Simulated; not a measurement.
**SiO2: relaxation of cell and atoms with PBEsol+D3(BJ)**

SiO2:

```
CELL_PARAMETERS angstrom
4.91656 0.00000 0.00000
-2.45828 4.25786 0.00000
0.00000 0.00000 5.43163
ATOMIC_POSITIONS crystal
Si 0.46880 0.00000 0.66667
Si 0.53120 0.53120 0.00000
Si 0.00000 0.46880 0.33333
O 0.73144 0.14454 0.45218
O 0.85546 0.58690 0.11885
O 0.41310 0.26856 0.78551
O 0.26856 0.41310 0.21449
O 0.58690 0.85546 0.88115
O 0.14454 0.73144 0.54782
```

The cell comes from a database or a generator and needn't be the stable form of this composition.

- Program: an electronic-structure code
- Task: relaxation of cell and atoms
- Functional: PBEsol
- Dispersion: D3(BJ)
- Potentials or basis: built-in PAW
- Cutoff: 420 eV (not typed: the program's choice for these potentials)
- k mesh: 6 × 6 × 5
- Occupations: fermi-dirac, width 0.05 eV
- Spin: no spin polarisation

```json
{
 "Relaxed volume": "12.31 Å³/atom",
 "Relaxed cell": "a = 4.875 Å, b = 4.875 Å, c = 5.383 Å, α = 90.00°, β = 90.00°, γ = 120.00°",
 "Space group after relaxing (to 0.05 Å)": "P3_221 (No. 154)",
 "Energy gained by relaxing": "2.3 meV/atom",
 "Ionic steps": "9",
 "Pressure after relaxing": "0.0 GPa",
 "Band gap on the k mesh": "5.82 eV, indirect (least direct gap 6.10 eV)"
}
```

The path:
| step | energy change (eV) | largest force (eV/Å) | volume (Å³) |
| --- | --- | --- | --- |
| 1 | 0.0000 | 0.1798 | 113.71 |
| 2 | -0.0031 | 0.1387 | 113.84 |
| 3 | -0.0111 | 0.0337 | 113.63 |
| 4 | -0.0179 | 0.0305 | 112.87 |
| 5 | -0.0286 | 0.0046 | 111.28 |
| 6 | -0.0291 | 0.0001 | 111.16 |
| 7 | -0.0199 | 0.0003 | 111.16 |
| 8 | -0.0217 | 0.0013 | 110.78 |
| 9 | -0.0205 | 0.0013 | 110.78 |

Final structure:
```yaml
crystal:
  lattice:
    - [4.87465, 0.00000, 0.00000]
    - [-2.43732, 4.22157, 0.00000]
    - [0.00000, 0.00000, 5.38325]
  atoms:
    - { symbol: Si, position: [0.46388, 0.00000, 0.66667] }
    - { symbol: Si, position: [0.53612, 0.53612, 0.00000] }
    - { symbol: Si, position: [0.00000, 0.46388, 0.33333] }
    - { symbol: O, position: [0.72215, 0.13141, 0.44345] }
    - { symbol: O, position: [0.86859, 0.59073, 0.11012] }
    - { symbol: O, position: [0.40927, 0.27785, 0.77678] }
    - { symbol: O, position: [0.27785, 0.40927, 0.22322] }
    - { symbol: O, position: [0.59073, 0.86859, 0.88988] }
    - { symbol: O, position: [0.13141, 0.72215, 0.55655] }
```

Levels at points of the mesh, in eV from the valence-band top:
```csv
k point,band 22,band 23,band 24,band 25,band 26,band 27
"(0.00, 0.00, 0.00)",-0.89,-0.27,-0.27,5.82,9.12,9.12
"(0.00, -0.50, 0.00)",-0.70,-0.28,-0.05,8.14,8.89,9.43
```

It took 35 s on 4 threads of AMD EPYC 7R43 64-Core Processor (Zen 3), with other jobs on the host, peak memory 0.49 GiB.

Caveat: odd divisions of the mesh miss points on the zone boundary, where band edges often lie, so the gap on the mesh can be too wide; the plane-wave basis is chosen anew once the cell has moved, so the energies of steps on either side of that aren't comparable; the pressure holds a Pulay correction of +0.7 GPa for the finite cutoff; the PAW data sets come from PBE, with cores solved anew for the run's functional, which leaves a small shift of forces and pressure. A k mesh can miss the band edges.
